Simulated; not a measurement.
Runs of the program on InP. It takes space group F-43m (No. 216, cubic). The conventional cell has a = 5.861 Å, b = 5.861 Å, c = 5.861 Å, α = 90.00°, β = 90.00°, γ = 90.00°. In (site symmetry -43m) has 4 P at 2.54 Å as nearest neighbours. P (site symmetry -43m) has 4 In at 2.54 Å as nearest neighbours.

```tsv
task	level	potentials or basis	k mesh	cutoff (eV)	basis error allowed	mesh quality	gap on the mesh (eV)	pressure (GPa)
band structure	r2SCAN	all-electron LAPW, scalar-relativistic	8 × 8 × 8	245	0.001 eV/atom	not flagged	1.16	1.7
single point	PBE	all-electron PAW datasets made for the crystal	4 × 4 × 4	240	-	coarse	0.70	(b)
single point	PBE0	all-electron PAW datasets made for the crystal	4 × 4 × 4	270	-	coarse	(a)	1.5
single point	HSE06	all-electron PAW datasets made for the crystal	4 × 4 × 4	270	-	coarse	1.54	1.7
```

Alike in all rows: no spin polarisation; cell as given; smearing fermi-dirac 0.05 eV.

Question: Fill in the values left out.

Answer: (a) 2.20; (b) 3.5.

Caveats: some runs use coarse meshes; spin-orbit coupling is left out, which moves the levels of the heavy elements.

A k mesh can miss the band edges, and the runs leave out spin-orbit coupling on In.

The runs don't all hold the same shells in valence.

Wall-clock times with 2 atoms in the input: PBE single point, 4.9 s; r2SCAN band structure, 16 s; PBE0 single point, 49 s; HSE06 single point, 50 s. They ran on one thread of Arm Neoverse N1 or Arm Neoverse V2. Each time covers all that its run computed. The hosts were shared, and the program was a development build.
